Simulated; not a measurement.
This script drives the program's Python interface.

Contents of `cdte.cif`:
```cif
data_CdTe
_cell_length_a 4.624026
_cell_length_b 4.624026
_cell_length_c 10.500072
_cell_angle_alpha 90.00000
_cell_angle_beta 90.00000
_cell_angle_gamma 120.00000
_symmetry_space_group_name_H-M 'P 1'
_symmetry_Int_Tables_number 1
loop_
_symmetry_equiv_pos_as_xyz
'x, y, z'
loop_
_atom_site_label
_atom_site_type_symbol
_atom_site_fract_x
_atom_site_fract_y
_atom_site_fract_z
Cd1 Cd    0.506117    0.000000    0.333333
Cd2 Cd    0.000000    0.506117    0.666667
Cd3 Cd    0.493883    0.493883    0.000000
Te4 Te    0.502643    0.000000    0.833333
Te5 Te    0.000000    0.502643    0.166667
Te6 Te    0.497357    0.497357    0.500000
```

`cdte.py`:
```python
"""Cutoff test for CdTe."""

import dft
from ase.io import read

atoms = read("cdte.cif")
cdte = dft.Crystal.from_ase(atoms)

calculation = (
    cdte.calculation()
    .occupations("fixed")
    .functional(dft.Functional.R2SCAN)
    .kpoints(6, 6, 2)
    .band_table()
)

rows = []
for value in [250, 325, 400, 475, 550, 625]:
    summary = calculation.basis(value).run(threads=1, pin="off").report
    rows.append((value, summary["free_energy_ev"] / len(summary["lattice"]["sites"]), summary["n_iterations"], summary["gap_by_band_count_ev"], summary["n_pw"]))

print(" cutoff (eV)   F/atom (eV)    iterations  gap by band count (eV)   plane waves")
for row in rows:
    print(f"{str(row[0]):>12s}  {row[1]:12.5f}  {row[2]:12d}  {row[3]:22.3f}  {row[4]:12d}")

# differences from the last row
for row in rows[:-1]:
    shift = 1000 * (row[1] - rows[-1][1])
    print(f"{row[0]}: {shift:+.2f} meV/atom" + ("  (within 1 meV)" if abs(shift) < 1 else ""))
```

It is started by `python cdte.py`. Estimate its wall time and peak memory on 1 thread of Arm Neoverse V1, on a shared host.

It took about 2.4 min, with a peak of 1.1 GiB, for 6 runs of the engine.

```console
$ python cdte.py
DeckWarning: the atoms were moved onto the symmetric positions of the space group found under crystal.symmetry.tolerance 1.0e-5 (fractional; no operation is sought that the atoms, as they stand in a round, miss by more than twice it, and no atom is moved by [...]
DeckWarning: basis.ecutwfc = 250 eV is below the records' recommended 500 eV, and the density's cutoff is lower with it unless basis.ecutrho_ratio is high enough to keep the records' density cutoff: compare with a run at a higher cutoff
DeckWarning: basis.ecutwfc = 325 eV is below the records' recommended 500 eV, and the density's cutoff is lower with it unless basis.ecutrho_ratio is high enough to keep the records' density cutoff: compare with a run at a higher cutoff
DeckWarning: basis.ecutwfc = 400 eV is below the records' recommended 500 eV, and the density's cutoff is lower with it unless basis.ecutrho_ratio is high enough to keep the records' density cutoff: compare with a run at a higher cutoff
DeckWarning: basis.ecutwfc = 475 eV is below the records' recommended 500 eV, and the density's cutoff is lower with it unless basis.ecutrho_ratio is high enough to keep the records' density cutoff: compare with a run at a higher cutoff
 cutoff (eV)   F/atom (eV)    iterations  gap by band count (eV)   plane waves
         250   -7630.70820             7                   0.483          1737
         325   -7631.94197             7                   0.511          2599
         400   -7631.96040             7                   0.511          3557
         475   -7631.96464             7                   0.511          4591
         550   -7631.96619             7                   0.511          5699
         625   -7631.96670             7                   0.511          6943
250: +1258.50 meV/atom
325: +24.73 meV/atom
400: +6.30 meV/atom
475: +2.06 meV/atom
550: +0.51 meV/atom  (within 1 meV)
```
(Warnings from the package without file and line, shortened.)

From 550 eV on it stays within 1 meV an atom of the value at 625 eV; the first row (250 eV) is off by 1258.5 meV and the last but one by 0.51 meV. The energy falls steadily, as expected when plane waves are added. The last run costs about 3.1 times the first.

Reading the output:
- Semilocal gaps usually lie well under measured ones.
- The structure comes from a database of computed cells and needn't be a stable or known phase.
- Levels are Kohn-Sham eigenvalues on this mesh, without spin-orbit coupling.
- Shifts are counted from the last row, which is itself no proven limit.
